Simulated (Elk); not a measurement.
**RaF2 in Elk: the effect of functional**

The system is RaF2.

```
Ra F
1.0
     0.00000    3.18400    3.18400
     3.18400    0.00000    3.18400
     3.18400    3.18400    0.00000
Ra F
1 2
Direct
  0.00000 0.00000 0.00000
  0.75000 0.75000 0.75000
  0.25000 0.25000 0.25000
```

Alike in all runs:

```yaml
Program: Elk 11.2.3 (patched build)
Task: bands dos
Potentials_or_basis: APW+lo
rgkmax: 8
k_mesh: 6 × 6 × 6
Occupations: fermi-dirac, width 0.05 eV
Spin: no spin polarisation
```

```tsv
functional	gap on the mesh (eV)
LDA	5.74
PBEsol	5.98
PBE	6.10
RPBE	6.39
BLYP	6.16
r2SCAN	?
TB-mBJ	9.38
```

Question: What does the run with functional r2SCAN give?

Answer: gap on the mesh 5.07 eV.

Caveats: spin-orbit coupling is left out, which moves the levels of the heavy elements; this program builds an approximate local potential for meta-GGAs, so gaps lie well below those of generalised Kohn-Sham codes, and volumes and moduli can be off by 1 to 2 % and 10 % (some runs); this is a model potential without an energy functional, so only levels have meaning (some runs).

Run times: 7 timed runs behind this (inputs of 3 atoms) took 15 s to 2.3 min of wall time each (median 19 s), on 4 threads of AMD EPYC 7R13 (Zen 3). Launch command: `OMP_NUM_THREADS=4 elk`. The hosts were shared with other jobs.
